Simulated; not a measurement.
# Convergence test, TiSi

These are results of DFT r2SCAN, scalar-relativistic, plane waves, PAW, not measurements.

```
Ti Si
1.0
     3.79895    0.00000    0.00000
     0.00000    1.80670    2.13948
     0.00000   -1.80670    2.13948
Ti Si
1 1
Direct
  0.00000 0.04484 0.04484
  0.50000 0.55666 0.55666
```

| Quantity | Value |
| --- | --- |
| plane-wave cutoff | 500 eV |
| occupation rule | Gaussian smearing, 0.1 eV |
| spin treatment | unpolarised |

The atoms stay fixed while the k-point mesh is varied. ΔE is the energy extrapolated to zero smearing, less that of the reference run (18×24×24). The cell isn't necessarily relaxed at this level. The meshes are Γ-centred. Pressure is positive in compression.

Times are rough; the reference took 110 s on 1 thread of Oxide Virtual Turin-like Processor (Zen 5) (shared host), peak memory 1.2 GiB.

Q: Tried: 1×1×1, 2×2×2, 4×4×4, 4×6×6, 6×6×6, 6×8×8, 8×10×10, 10×12×12, 10×14×14, 12×16×16, 16×22×22, 18×24×24. From which k-point mesh on does the energy per atom stay within 100, 10 and 1 meV of the reference?

A: 4×4×4 for 100 meV, 4×6×6 for 10 meV, 10×12×12 for 1 meV. The reference itself isn't shown to be converged. At 4×6×6, where the energy is within 10 meV, force components already agree to within 0.001 eV/Å, where the largest force is 0.043 eV/Å.

```
    mesh  ΔE (meV/atom) P (GPa) largest change of a force component (eV/Å) irreducible points wall time (s)
   1×1×1           -121   -13.28                                       0.204                   1            1.2
   2×2×2           -764    -4.92                                       0.012                   6            1.2
   4×4×4           22.1    -2.43                                       0.005                  21            1.8
   4×6×6           2.34    -1.87                                       0.000                  39            2.6
   6×6×6           3.18    -1.71                                       0.004                  52            3.1
   6×8×8           4.23    -1.73                                       0.005                  84            7.1
 8×10×10          -3.80    -2.00                                       0.006                 155            7.2
10×12×12           0.35    -1.93                                       0.009                 258             12
10×14×14          -0.99    -1.88                                       0.001                 342             18
12×16×16           0.78    -1.93                                       0.000                 511             46
16×22×22          -0.23    -1.95                                       0.000                1197             82
18×24×24           0.00    -1.94                                       0.000                1570            110
```